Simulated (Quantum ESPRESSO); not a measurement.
# InP (P6_3mc) in Quantum ESPRESSO: notebook

Runs on InP. Level: PBEsol. Tasks: single point.

Everything below comes from runs of Quantum ESPRESSO 7.5. Logs are shortened: lines on timing, memory, paths and dates and some standing lists are left out, and cuts for length are marked.

## Step 1: The crystal as given

Symmetry: P6_3mc, No. 186, hexagonal system. The conventional cell has a = 4.168 Å, b = 4.168 Å, c = 6.840 Å, α = 90.00°, β = 90.00°, γ = 120.00°. Around In (site symmetry 3m) lie 4 P at 2.55 to 2.56 Å. P (site symmetry 3m) has 4 In at 2.55 to 2.56 Å as nearest neighbours.

Measurements of this composition are mostly on another form, of space group No. 216.

## Step 2: Single point, PBEsol (volume scaled by 0.88)

The input, scf.in:

```
&CONTROL
  calculation = 'scf'
  prefix = 'pwscf'
  outdir = './tmp'
  pseudo_dir = './pseudo'
/
&SYSTEM
  ibrav = 0
  nat = 4
  ntyp = 2
  ecutwfc = 70
  nbnd = 26
  occupations = 'smearing'
  smearing = 'fd'
  degauss = 0.00367493
  force_symmorphic = .true.
/
&ELECTRONS
  conv_thr = 8d-10
  electron_maxstep = 120
  mixing_beta = 0.5
/
ATOMIC_SPECIES
In   114.8180 In.upf
P     30.9738 P.upf
CELL_PARAMETERS angstrom
   3.9942336301    0.0000000000    0.0000000000
  -1.9971168150    3.4591077923    0.0000000000
   0.0000000000    0.0000000000    6.5546528487
ATOMIC_POSITIONS crystal
In     0.3333333333    0.6666666667    0.0001962500
In     0.6666666667    0.3333333333    0.5001962500
P      0.3333333333    0.6666666667    0.3748047500
P      0.6666666667    0.3333333333    0.8748047500
K_POINTS automatic
6 6 4 0 0 0
```

The input, nscf.in:

```
&CONTROL
  calculation = 'nscf'
  prefix = 'pwscf'
  outdir = './tmp'
  pseudo_dir = './pseudo'
/
&SYSTEM
  ibrav = 0
  nat = 4
  ntyp = 2
  ecutwfc = 70
  nbnd = 98
  occupations = 'fixed'
  force_symmorphic = .true.
/
&ELECTRONS
  conv_thr = 1d-08
  diago_full_acc = .true.
  diago_thr_init = 1d-06
/
ATOMIC_SPECIES
In   114.8180 In.upf
P     30.9738 P.upf
CELL_PARAMETERS angstrom
   3.9942336301    0.0000000000    0.0000000000
  -1.9971168150    3.4591077923    0.0000000000
   0.0000000000    0.0000000000    6.5546528487
ATOMIC_POSITIONS crystal
In     0.3333333333    0.6666666667    0.0001962500
In     0.6666666667    0.3333333333    0.5001962500
P      0.3333333333    0.6666666667    0.3748047500
P      0.6666666667    0.3333333333    0.8748047500
K_POINTS automatic
3 3 2 0 0 0
```

Potentials or basis: PseudoDojo 0.4.1 SR PBEsol standard.

Started as:

```console
$ OMP_NUM_THREADS=1 pw.x -in scf.in > scf.out
$ OMP_NUM_THREADS=1 pw.x -in nscf.in > nscf.out
```

scf.out:

```text
This program is part of the open-source Quantum ESPRESSO suite
     for quantum simulation of materials; please cite
[... 9 lines left out ...]
     --------------------
     sticks:   dense  smooth     PW     G-vecs:    dense   smooth      PW
     Sum        1099    1099    313                48251    48251    7475

     Using Slab Decomposition

     bravais-lattice index     =            0
     lattice parameter (alat)  =       7.5480  a.u.
     unit-cell volume          =     611.1444 (a.u.)^3
     number of atoms/cell      =            4
     number of atomic types    =            2
     number of electrons       =        36.00
     number of Kohn-Sham states=           26
     kinetic-energy cutoff     =      70.0000  Ry
     charge density cutoff     =     280.0000  Ry
     scf convergence threshold =      8.0E-10
     mixing beta               =       0.5000
     number of iterations used =            8  plain     mixing
     Exchange-correlation= PBESOL
                           (   1   4  10   8   0   0   0)

     celldm(1)=   7.548008  celldm(2)=   0.000000  celldm(3)=   0.000000
     celldm(4)=   0.000000  celldm(5)=   0.000000  celldm(6)=   0.000000

     crystal axes: (cart. coord. in units of alat)
               a(1) = (   1.000000   0.000000   0.000000 )
               a(2) = (  -0.500000   0.866025   0.000000 )
               a(3) = (   0.000000   0.000000   1.641029 )

     reciprocal axes: (cart. coord. in units 2 pi/alat)
               b(1) = (  1.000000  0.577350 -0.000000 )
               b(2) = (  0.000000  1.154701  0.000000 )
               b(3) = (  0.000000 -0.000000  0.609374 )

     PseudoPot. # 1 for In read from file:
     In.upf
     Pseudo is Norm-conserving + core correction, Zval = 13.0
     Generated using ONCVPSP code by D. R. Hamann
     Using radial grid of 1940 points,  6 beta functions with:
                l(1) =   0
                l(2) =   0
                l(3) =   1
                l(4) =   1
                l(5) =   2
                l(6) =   2

     PseudoPot. # 2 for P  read from file:
     P.upf
     Pseudo is Norm-conserving + core correction, Zval =  5.0
     Generated using ONCVPSP code by D. R. Hamann
     Using radial grid of 1298 points,  6 beta functions with:
                l(1) =   0
                l(2) =   0
                l(3) =   1
                l(4) =   1
                l(5) =   2
                l(6) =   2

     atomic species   valence    mass     pseudopotential
     In               13.00   114.81800     In( 1.00)
     P                 5.00    30.97380     P ( 1.00)

      6 Sym. Ops. (no inversion) found

   Cartesian axes

     site n.     atom                  positions (alat units)
         1        In     tau(   1) = (  -0.0000000   0.5773503   0.0003221  )
         2        In     tau(   2) = (   0.5000000   0.2886751   0.8208365  )
         3        P      tau(   3) = (  -0.0000000   0.5773503   0.6150654  )
         4        P      tau(   4) = (   0.5000000   0.2886751   1.4355799  )

     number of k points=    24  Fermi-Dirac smearing, width (Ry)=  0.0037
                       cart. coord. in units 2pi/alat
        k(    1) = (   0.0000000   0.0000000   0.0000000), wk =   0.0138889
        k(    2) = (   0.0000000   0.0000000   0.1523434), wk =   0.0277778
        k(    3) = (   0.0000000   0.0000000  -0.3046869), wk =   0.0138889
        k(    4) = (   0.0000000   0.1924501   0.0000000), wk =   0.0833333
        k(    5) = (   0.0000000   0.1924501   0.1523434), wk =   0.0833333
        k(    6) = (   0.0000000   0.1924501  -0.3046869), wk =   0.0833333
[... 16 lines left out ...]
        k(   23) = (   0.0000000  -0.3849002   0.1523434), wk =   0.0833333
        k(   24) = (  -0.1666667  -0.4811252   0.1523434), wk =   0.1666667

     Dense  grid:    48251 G-vectors     FFT dimensions: (  45,  45,  72)

     Initial potential from superposition of free atoms

     starting charge      35.9927, renormalised to      36.0000
     Starting wfcs are   26 randomized atomic wfcs

     Self-consistent Calculation

     iteration #  1     ecut=    70.00 Ry     beta= 0.50
     Davidson diagonalization with overlap
     ethr =  1.00E-02,  avg # of iterations =  4.9

     Threshold (ethr) on eigenvalues was too large:
     Diagonalizing with lowered threshold

     Davidson diagonalization with overlap
     ethr =  5.57E-04,  avg # of iterations =  1.6

     total energy              =    -292.86988498 Ry
     estimated scf accuracy    <       0.20227554 Ry
[... 57 lines left out ...]
     iteration # 10     ecut=    70.00 Ry     beta= 0.50
     Davidson diagonalization with overlap
     ethr =  2.48E-12,  avg # of iterations =  3.7

     End of self-consistent calculation

          k = 0.0000 0.0000 0.0000 (  6039 PWs)   bands (ev):

    -6.1977  -6.0165  -6.0069  -6.0069  -5.9753  -5.9753  -5.8278  -5.8278
    -5.7778  -5.7778  -3.8569  -1.7246   2.0620   7.3119   7.3119   8.4084
     8.5368   8.5368   9.7995   9.8864  12.3768  12.3768  12.6935  14.0334
    14.0334  16.5176
[... 52 lines left out ...]
    -6.2025  -6.2025  -5.9466  -5.9466  -5.9323  -5.9323  -5.8253  -5.8253
    -5.7868  -5.7868  -1.9779  -1.9779   3.2043   3.2043   6.2076   6.2076
     6.7236   6.7237  10.5755  10.5755  12.2730  12.2730  15.0090  15.0090
    15.5594  15.5594

          k = 0.0000-0.5774 0.0000 (  6052 PWs)   bands (ev):

    -6.2686  -6.2005  -5.9590  -5.9566  -5.8862  -5.8785  -5.8648  -5.8266
    -5.7892  -5.7532  -1.8111  -0.9308   2.1539   3.1767   4.4265   5.7689
     6.1469   7.3396  10.1675  11.2673  12.0761  13.2135  14.4982  14.5715
    16.0547  17.4833

          k = 0.0000-0.5774 0.1523 (  6046 PWs)   bands (ev):

    -6.2569  -6.2091  -5.9562  -5.9444  -5.9060  -5.8941  -5.8497  -5.8165
    -5.7862  -5.7613  -1.6930  -1.0597   2.0240   2.7592   5.1474   5.9502
     6.6111   7.0380  10.2789  10.3261  12.3872  12.7795  13.8037  14.5367
    17.1399  17.1572

          k = 0.0000-0.5774-0.3047 (  6016 PWs)   bands (ev):

    -6.2313  -6.2313  -5.9407  -5.9407  -5.9170  -5.9170  -5.8234  -5.8234
    -5.7764  -5.7764  -1.3854  -1.3854   2.1846   2.1846   6.4109   6.4109
     6.4391   6.4391  10.2411  10.2411  11.6599  11.6599  15.2623  15.2623
    16.1508  16.1508
[... 59 lines left out ...]
    -6.2211  -6.2211  -5.9287  -5.9287  -5.9214  -5.9214  -5.8129  -5.8129
    -5.8064  -5.8064  -1.0744  -1.0744   2.2549   2.2549   4.6597   4.6598
     6.8072   6.8072  11.1224  11.1224  13.0306  13.0306  14.3870  14.3870
    16.1213  16.1214

          k = 0.0000-0.1925 0.1523 (  6019 PWs)   bands (ev):

    -6.1940  -6.0877  -5.9899  -5.9840  -5.9593  -5.9574  -5.8293  -5.8173
    -5.7982  -5.7799  -3.3226  -1.9654   3.0238   5.8460   6.0662   6.9714
     7.5854   7.9398  10.7967  11.4443  12.3772  12.8981  13.1798  13.5993
    14.5503  15.3530

          k = 0.0000-0.3849 0.1523 (  6037 PWs)   bands (ev):

    -6.2367  -6.1696  -5.9649  -5.9538  -5.9197  -5.9134  -5.8437  -5.8167
    -5.8012  -5.7692  -2.4598  -1.3314   2.6047   3.9623   4.8567   6.2459
     7.1148   7.3080  10.1884  10.9772  12.1755  13.4148  13.7973  14.7585
    15.8703  16.3088

          k =-0.1667-0.4811 0.1523 (  6055 PWs)   bands (ev):

    -6.2418  -6.2010  -5.9564  -5.9435  -5.9112  -5.9014  -5.8390  -5.8194
    -5.7957  -5.7746  -1.7791  -1.0096   2.2440   3.1008   4.8499   5.4687
     6.1650   6.7861  11.0365  11.8711  12.2689  12.9154  13.6022  15.0884
    15.9806  16.1957

     the Fermi energy is     9.1826 ev

!    total energy              =    -292.91054610 Ry
     estimated scf accuracy    <          5.0E-10 Ry
     smearing contrib. (-TS)   =      -0.00000001 Ry
     internal energy E=F+TS    =    -292.91054609 Ry

     The total energy is F=E-TS. E is the sum of the following terms:
     one-electron contribution =     -89.73903911 Ry
     hartree contribution      =      70.26610058 Ry
     xc contribution           =     -87.74431777 Ry
     ewald contribution        =    -185.69328979 Ry

     convergence has been achieved in  10 iterations

=------------------------------------------------------------------------------=
   JOB DONE.
=------------------------------------------------------------------------------=
```

It took 1.8 min on 1 thread of Arm Neoverse V2, shared host; peak memory 0.14 GiB.

Results:

| Item | Value |
| --- | --- |
| Band gap on the k mesh, mean-field level | 1.26 eV, direct |

Levels at points of the mesh, in eV from the valence-band top:
| k point | band 14 | band 15 | band 16 | band 17 | band 18 | band 19 | band 20 | band 21 | band 22 | band 23 |
| --- | --- | --- | --- | --- | --- | --- | --- | --- | --- | --- |
| (0.00, 0.00, 0.00) | -1.22 | -1.22 | -0.13 | 0.00 | 0.00 | 1.26 | 1.35 | 3.84 | 3.84 | 4.16 |
| (0.00, 0.00, -0.50) | -3.79 | -0.68 | -0.68 | -0.68 | -0.68 | 1.99 | 1.99 | 4.48 | 4.48 | 4.48 |

Caveat: the k mesh is coarse (spacing up to 0.61 Å⁻¹), so the values aren't converged; spin-orbit coupling is left out, which moves the levels of the heavy elements.

## Step 3: Single point, PBEsol (volume scaled by 0.92)

Changes to scf.in since step 2:

```diff
@@ -26,5 +26,5 @@
 CELL_PARAMETERS angstrom
-   3.9942336301    0.0000000000    0.0000000000
-  -1.9971168150    3.4591077923    0.0000000000
-   0.0000000000    0.0000000000    6.5546528487
+   4.0538578478    0.0000000000    0.0000000000
+  -2.0269289239    3.5107438795    0.0000000000
+   0.0000000000    0.0000000000    6.6524979135
 ATOMIC_POSITIONS crystal
```

Changes to nscf.in since step 2:

```diff
@@ -24,5 +24,5 @@
 CELL_PARAMETERS angstrom
-   3.9942336301    0.0000000000    0.0000000000
-  -1.9971168150    3.4591077923    0.0000000000
-   0.0000000000    0.0000000000    6.5546528487
+   4.0538578478    0.0000000000    0.0000000000
+  -2.0269289239    3.5107438795    0.0000000000
+   0.0000000000    0.0000000000    6.6524979135
 ATOMIC_POSITIONS crystal
```

Potentials or basis: PseudoDojo 0.4.1 SR PBEsol standard.

Started as:

```console
$ OMP_NUM_THREADS=1 pw.x -in scf.in > scf.out
$ OMP_NUM_THREADS=1 pw.x -in nscf.in > nscf.out
```

It took 1.9 min on 1 thread of Arm Neoverse V2, shared host; peak memory 0.14 GiB.

It converged, with:

* Band gap on the k mesh, mean-field level: 1.02 eV, direct

Levels at points of the mesh, in eV from the valence-band top:
```
            k point  band 16  band 17  band 18  band 19  band 20  band 21
 (0.00, 0.00, 0.00)    -0.12     0.00     0.00     1.02     1.26     3.86
(0.00, 0.00, -0.50)    -0.64    -0.64    -0.64     1.88     1.88     4.48
```

Caveat: the k mesh is coarse (spacing up to 0.60 Å⁻¹), so the values aren't converged; spin-orbit coupling is left out, which moves the levels of the heavy elements.

## Step 4: Single point, PBEsol (volume scaled by 0.96)

Changes to scf.in since step 3:

```diff
@@ -26,5 +26,5 @@
 CELL_PARAMETERS angstrom
-   4.0538578478    0.0000000000    0.0000000000
-  -2.0269289239    3.5107438795    0.0000000000
-   0.0000000000    0.0000000000    6.6524979135
+   4.1117779281    0.0000000000    0.0000000000
+  -2.0558889640    3.5609041404    0.0000000000
+   0.0000000000    0.0000000000    6.7475464396
 ATOMIC_POSITIONS crystal
```

Changes to nscf.in since step 3:

```diff
@@ -24,5 +24,5 @@
 CELL_PARAMETERS angstrom
-   4.0538578478    0.0000000000    0.0000000000
-  -2.0269289239    3.5107438795    0.0000000000
-   0.0000000000    0.0000000000    6.6524979135
+   4.1117779281    0.0000000000    0.0000000000
+  -2.0558889640    3.5609041404    0.0000000000
+   0.0000000000    0.0000000000    6.7475464396
 ATOMIC_POSITIONS crystal
```

Started as:

```console
$ OMP_NUM_THREADS=1 pw.x -in scf.in > scf.out
$ OMP_NUM_THREADS=1 pw.x -in nscf.in > nscf.out
```

Wall time 1.9 min (1 thread of Arm Neoverse V2, shared host); peak memory 0.15 GiB.

It converged, with:

* Band gap on the k mesh, mean-field level: 0.78 eV, direct

Levels at points of the mesh, in eV from the valence-band top:
| k point | band 15 | band 16 | band 17 | band 18 | band 19 | band 20 | band 21 | band 22 |
| --- | --- | --- | --- | --- | --- | --- | --- | --- |
| (0.00, 0.00, 0.00) | -1.08 | -0.11 | 0.00 | 0.00 | 0.78 | 1.17 | 3.87 | 3.87 |
| (0.00, 0.00, -0.50) | -0.60 | -0.60 | -0.60 | -0.60 | 1.78 | 1.78 | 4.48 | 4.48 |

Caveat: the k mesh is coarse (spacing up to 0.59 Å⁻¹), so the values aren't converged; spin-orbit coupling is left out, which moves the levels of the heavy elements.

(Part 1 of 2 ends here.)
